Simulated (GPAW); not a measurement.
# TiP (P6_3/mmc) in GPAW: equation of state

Aim: energy against volume of TiP in PBE, for its equilibrium volume and stiffness.

All numbers are computed with GPAW 26.7.0; they aren't measurements. Logs are shortened: lines on timing, memory, paths and dates and some standing lists are left out, and cuts for length are marked. The log counts tension as positive stress, the text compression.

### 1 Starting point

Symmetry: P6_3/mmc, No. 194, hexagonal system. Conventional cell: a = 4.234 Å, b = 4.234 Å, c = 4.871 Å, α = 90.00°, β = 90.00°, γ = 120.00°. Ti (site symmetry -6m2) is surrounded by 5 P at 2.44 Å. P (site symmetry -6m2) is surrounded by 5 Ti at 2.44 Å.

The cell comes from a database or a generator and needn't be the stable form of this composition.

### 2 Equation of state, PBE

Contents of run.py:

```python
from ase import Atoms
from ase.eos import EquationOfState
from ase.io import Trajectory
from ase.units import GPa
from gpaw import GPAW, PW

atoms = Atoms(['Ti', 'Ti', 'P', 'P'],
              cell=[[4.2339101657, 0.0, 0.0],
                    [-2.1169550828, 3.6666737608, 0.0],
                    [0.0, 0.0, 4.870924]],
              scaled_positions=[[0.3333333333, 0.6666666667, 0.25],
                                [0.6666666667, 0.3333333333, 0.75],
                                [0.6666666667, 0.3333333333, 0.25],
                                [0.3333333333, 0.6666666667, 0.75]],
              pbc=True)

traj = Trajectory('eos.traj', 'w')
volumes, energies = [], []
for x in [0.94, 0.96, 0.98, 1.0, 1.02, 1.04, 1.06]:
    a = atoms.copy()
    a.set_cell(atoms.cell * x**(1 / 3), scale_atoms=True)
    calc = GPAW(mode=PW(600),
                xc='PBE',
                kpts={'size': (7, 7, 6), 'gamma': True},
                occupations={'name': 'fermi-dirac', 'width': 0.05},
                nbands=33,
                convergence={'density': 1e-05, 'energy': 1e-05},
                maxiter=150,
                txt=f'eos-{x:.2f}.txt')
    a.calc = calc
    energies.append(a.get_potential_energy(force_consistent=True))
    volumes.append(a.get_volume())
    p = -a.get_stress()[:3].mean() / GPa
    calc.write(f'eos-{x:.2f}.gpw')
    traj.write(a)
    print(f'{x:.2f} {volumes[-1]:10.4f} A^3 {energies[-1]:14.6f} eV {p:9.3f} GPa', flush=True)

v0, e0, B = EquationOfState(volumes, energies, eos='birchmurnaghan').fit()
print(f'V0 = {v0:.4f} A^3, E0 = {e0:.6f} eV, B0 = {B / GPa:.2f} GPa')
```

Potentials or basis: GPAW PAW data sets (gpaw-data 1.2.1), pw.

Run with:

```console
> OMP_NUM_THREADS=1 python run.py
```

Output:

```text
__  _  _
 | _ |_)|_||  |
 |__||  | ||/\| - 26.7.0

Input parameters:
  mode=PW(ecut=600.0),
  convergence={'density': 1e-05, 'energy': 1e-05},
  kpts=MonkhorstPack(size=(7, 7, 6), gamma=True),
  maxiter=150,
  nbands=33,
  occupations=Occupations(name='fermi-dirac', width=0.05),
  xc=XC(name='PBE')

Diagonalizing LCAO Hamiltonian
Converting LCAO to pw mode

        P   Ti

        Ti  P

Atoms  # Å, Bohr magnetons
|   | symbol |         x |        y |        z |    initial magnetic moments |
|---|--------|-----------|----------|----------|-----------------------------|
| 0 |     Ti | -0.000000 | 2.394548 | 1.192872 | ( 0.0000,  0.0000,  0.0000) |
| 1 |     Ti |  2.073740 | 1.197274 | 3.578617 | ( 0.0000,  0.0000,  0.0000) |
| 2 |      P |  2.073740 | 1.197274 | 1.192872 | ( 0.0000,  0.0000,  0.0000) |
| 3 |      P | -0.000000 | 2.394548 | 3.578617 | ( 0.0000,  0.0000,  0.0000) |

Unit cell  # Å
| periodic |         x |        y |        z |  lengths |     angles |
|----------|-----------|----------|----------|----------|------------|
|      yes |  4.147480 | 0.000000 | 0.000000 | 4.147480 |  90.000000 |
|      yes | -2.073740 | 3.591823 | 0.000000 | 4.147480 |  90.000000 |
|      yes |  0.000000 | 0.000000 | 4.771489 | 4.771489 | 120.000000 |

Number of symmetries: 12
Symmetry operations  # r_c * U_cc + t_c -> r_c
|    | kind |            matrix            |
|----|------|------------------------------|
|  0 |  σ   |  1, 1, 0,  0,-1, 0,  0, 0, 1 |
|  1 |  S6  |  1, 1, 0, -1, 0, 0,  0, 0,-1 |
|  2 |  E   |  1, 0, 0,  0, 1, 0,  0, 0, 1 |
|  3 |  C2  |  1, 0, 0, -1,-1, 0,  0, 0,-1 |
|  4 |  C2  |  0, 1, 0,  1, 0, 0,  0, 0,-1 |
|  5 |  C3  |  0, 1, 0, -1,-1, 0,  0, 0, 1 |
|  6 |  S6  |  0,-1, 0,  1, 1, 0,  0, 0,-1 |
|  7 |  σ   |  0,-1, 0, -1, 0, 0,  0, 0, 1 |
|  8 |  σ   | -1, 0, 0,  1, 1, 0,  0, 0, 1 |
|  9 |  i   | -1, 0, 0,  0,-1, 0,  0, 0,-1 |
| 10 |  C3  | -1,-1, 0,  1, 0, 0,  0, 0, 1 |
| 11 |  C2  | -1,-1, 0,  0, 1, 0,  0, 0,-1 |

BZ-sampling:
  Number of BZ points: 294
  Number of IBZ points: 40

  Monkhorst-Pack size: [7, 7, 6]
  Monkhorst-Pack shift: [0.0, 0.0, 0.08333333333333333]

K-points  # in reciprocal-cell coordinates
|     |                                coordinates |     weight |
|-----|--------------------------------------------|------------|
|   0 | (  0.00000000,   0.00000000,   0.00000000) | 0.00340136 |
|   1 | (  0.00000000,   0.00000000,   0.16666667) | 0.00680272 |
|   2 | (  0.00000000,   0.00000000,   0.33333333) | 0.00680272 |
|   3 | (  0.00000000,   0.00000000,   0.50000000) | 0.00340136 |
|   4 | (  0.14285714,   0.00000000,  -0.33333333) | 0.02040816 |
|   5 | (  0.14285714,   0.00000000,  -0.16666667) | 0.02040816 |
|   6 | (  0.14285714,   0.00000000,   0.00000000) | 0.02040816 |
|   7 | (  0.14285714,   0.00000000,   0.16666667) | 0.02040816 |
|   8 | (  0.14285714,   0.00000000,   0.33333333) | 0.02040816 |
|   9 | (  0.14285714,   0.00000000,   0.50000000) | 0.02040816 |
| ... |                                            |            |
|  39 | (  0.42857143,   0.42857143,   0.50000000) | 0.02040816 |

Plane wave coefficients: 2401
Cutoff: 600.0 eV

Spin-components: 1 (collinear spins)
Bands:           33
Projectors:      22
Spin-degeneracy: 2
Datatype:        complex128

Parallelization:
  kpt:    1
  domain: 1
  band:   1

Density:
  Valence electrons: 34.0
  Components: 1
  Grid points: [24 24 27]
  Charge: 0.0  # |e|

Potential:
  Grid points: [24 24 27]

species:
  Ti:
    name:    Titanium
    Z:       22.0
    valence: 12
    core:    10
    charge:  0.0  # [|e|]
    compensation charges:
      type: gauss
      rc: 0.38  # [Å]
      lmax: 2
    cutoffs:
      filter: 2.23  # [Å]
      core: 1.02  # [Å]
    projectors
    | kind |    occ | energy [eV] | rcut [Å] |
    |------|--------|-------------|----------|
    |   3s |  2.000 |     -62.623 |    1.270 |
    |   4s |  2.000 |      -4.466 |    1.270 |
    |   3p |  6.000 |     -38.862 |    1.058 |
    |   4p |  0.000 |      -1.466 |    1.058 |
    |   3d |  2.000 |      -4.258 |    1.058 |
    |    d |        |      22.953 |    1.058 |

    Using partial waves for Ti as LCAO basis

  P:
    name:    Phosphorus
    Z:       15.0
    valence: 5
    core:    10
    charge:  0.0  # [|e|]
    compensation charges:
      type: gauss
      rc: 0.30  # [Å]
      lmax: 2
    cutoffs:
      filter: 1.69  # [Å]
      core: 1.81  # [Å]
    projectors
    | kind |    occ | energy [eV] | rcut [Å] |
    |------|--------|-------------|----------|
    |   3s |  2.000 |     -13.968 |    0.953 |
    |   3p |  3.000 |      -5.506 |    0.953 |
    |    s |        |      13.244 |    0.953 |
    |    p |        |      21.705 |    0.953 |
    |    d |        |       0.000 |    0.953 |

    Using partial waves for P as LCAO basis

Reference energy: -65053.855881  # eV

eigensolver:
  PPCG
  Converge bands: occupied
  niter=2

density mixing:
  MSR1-Mixer
  Pratt-step length: 0.05
  Maximum mixing coefficient: 0.75
  Old densities: 10
  SVD Regularization: 0.005
  Good broyden scale: 1.0
  Trust region scale: 1.0
  Backstep threshold: 4.0
  History deletion threshold: 6.0
  Fourier metric: weight=20.0, sigma=0.015

occupation numbers:
  Fermi-Dirac:
    width: 0.0500  # eV

poisson solver:
  ecut: 4800.0  # eV

xc functional:
  name: PBE with 2 nearest neighbor stencil

convergence criteria:
- Maximum integral of absolute [dens]ity change: 1e-05 electrons / valence electron
- Maximum [total energy] change in last 3 cyles: 1e-05 eV / valence electron
- Maximum integral of absolute [eigenst]ate change: 4e-08 eV^2 / valence electron
maximum number of iterations: 150

SCF iterations
|iter     | |      energy | eigst |  dens |
|---------|-|-------------|-------|-------|
|iter:   1| |  -28.430496 | +0.43 |       |
|iter:   2| |  -28.226011 | -1.96 | -1.06 |
|iter:   3| |  -27.637895 | -1.49 | -1.12 |
|iter:   4| |  -27.633879 | -2.46 | -1.57 |
|iter:   5| |  -27.627273 | -2.96 | -1.83 |
|iter:   6| |  -27.628319 | -4.15 | -2.41 |
|iter:   7| |  -27.628332 | -5.39 | -3.16 |
|iter:   8| |  -27.628337c| -6.28 | -3.69 |
|iter:   9| |  -27.628337c| -7.74c| -4.60 |
|iter:  10| |  -27.628337c| -8.16c| -4.97 |
|iter:  11| |  -27.628337c| -8.41c| -5.43c|

Converged in 11 steps
Energy contributions relative to reference atoms: (reference = -65053.855881)

Energy contributions:
  Kinetic:          41.286806
  Coulomb:         -38.138756
  Zero:             -0.071072
  External:          0.000000
  Xc:              -30.691441
  Entropy:          -0.027747
  Spinorbit:         0.000000
  ----------------------------
  Free energy:     -27.642210
  Extrapolated:    -27.628337

dipole moment: (0.000002, 0.000003, 0.000004)  # |e|*Ang

Fermi level: 7.628
Eigenvalues  # (at kpt = [0.000, 0.000, 0.000])
| band index |      eig [eV] | occ [0-2] |
|------------|---------------|-----------|
|          0 |       -49.456 |     2.000 |
|        ... |               |           |
|         10 |         3.414 |     2.000 |
|         11 |         4.047 |     2.000 |
|         12 |         4.047 |     2.000 |
|         13 |         4.652 |     2.000 |
|         14 |         4.652 |     2.000 |
|         15 |         7.002 |     2.000 |
[... 8 lines left out ...]
|         24 |        12.143 |     0.000 |
|         25 |        12.514 |     0.000 |
|        ... |               |           |
|         32 |        18.322 |     0.000 |

No gap
No difference between direct/indirect transitions

Stress tensor  # eV/Ang^3
|         x |         y |         z |
|-----------|-----------|-----------|
| -0.043358 |  0.000000 |  0.000000 |
|  0.000000 | -0.043358 |  0.000000 |
|  0.000000 |  0.000000 | -0.053299 |

# Writing to eos-0.94.gpw (mode='')
```

It took 5.7 min on 1 thread of Arm Neoverse V2, shared host; peak memory 0.38 GiB.

What came out:

| Quantity | Value |
| --- | --- |
| Equilibrium volume | 18.99 Å³/atom |
| Bulk modulus at fixed shape and positions | 105 GPa |
| Pressure derivative of the bulk modulus | 4.1 |

Energy against volume, from the lowest point:
```tsv
volume (Å³/atom)	energy (meV/atom)
17.770	28.41
18.148	12.95
18.526	3.68
18.905	0.00
19.283	1.31
19.661	7.26
20.039	17.27
```

Caveat: the cell was scaled at fixed shape and fractional positions, which overstates the stiffness of a crystal with free parameters, most of all of layers and chains.
